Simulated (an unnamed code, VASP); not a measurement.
# Two plane-wave programs on TiTe2

File INCAR:

```
SYSTEM = TiTe2
PREC = Accurate
ENCUT = 520
EDIFF = 1E-6
ISMEAR = 0
SIGMA = 0.1
LREAL = .FALSE.
LASPH = .TRUE.
NELM = 100
ALGO = Fast
ISIF = 2
LWAVE = .FALSE.
LCHARG = .FALSE.
GGA = PE
NBANDS = 19
```

Contents of KPOINTS:

```
Automatic mesh
0
G
  12 12 8
  0 0 0
```

The input POSCAR:

```
TiTe2
1.0
    4.2596631664      0.0000000000      0.0000000000
   -2.1298315832      3.6889765137      0.0000000000
    0.0000000000      0.0000000000      5.3054305981
Ti Te
1 2
Direct
    0.0000000000      0.0000000000      0.0000000000
    0.3333333300      0.6666666700      0.3330936768
    0.6666666700      0.3333333300      0.6669063232
```

Input for the unnamed code:

```yaml
crystal:
  lattice:
    - [4.2596631664, 0.0, 0.0]
    - [-2.1298315832, 3.6889765137, 0.0]
    - [0.0, 0.0, 5.3054305981]
  atoms:
    - { symbol: Ti, position: [0.0, 0.0, 0.0] }
    - { symbol: Te, position: [0.33333333, 0.66666667, 0.3330936768] }
    - { symbol: Te, position: [0.66666667, 0.33333333, 0.6669063232] }
basis:
  ecutwfc: 420
kpoints:
  mp_grid: { grid: [12, 12, 8] }
hamiltonian:
  xc: pbe
scf:
  occupations: { method: gaussian, width: 0.1 }
output:
  forces: true
  stress: true
  eigenvalues: true
```

Alike in both runs: task single point; functional PBE; k mesh 12 × 12 × 8; occupations gaussian, width 0.1 eV; no spin polarisation.

```csv
,VASP,unnamed code
version,VASP 6.6.1,unnamed code
potentials or method,"VASP PAW PBE potentials, release 64 (Ti_sv, Te)","scalar-relativistic, plane waves, PAW"
plane-wave cutoff (eV),520,420
valence electrons in the cell,24,44
```

|  | VASP | unnamed code | unnamed code less VASP |
| --- | --- | --- | --- |
| gap on the k mesh at the Fermi level (eV) | none | none | - |
| pressure (GPa) | -0.9 | -1.0 | -0.02 |
| largest component of the traceless stress (GPa) | 6.83 | 6.82 | -0.014 |
| rms of the force components (eV/Å) | 1.718 | 1.721 | +0.0025 |

Atom by atom the forces differ by 0.003 eV/Å (rms over components). A gap of «none» marks a metal or a gap that the smearing closes. The two sets of potentials don't hold the same shells in valence.

Caveats: forces of over 1 eV/Å show positions far from the minimum, so gaps and moduli don't describe the material at rest. The runs have no spin-orbit coupling, so splittings on Te are missing.

Run times:

- unnamed code: 18 s of wall time on 1 thread (processor not recorded), started by `dft run input.yaml --threads 1 --pin off --max-ram 1331MiB --backend cpu --events-out ev --progress --plain --runs-dir out`.

Each time is that of a single run on a shared host, so it is rough. A time includes anything else that the run computed. The unnamed code was a development build.
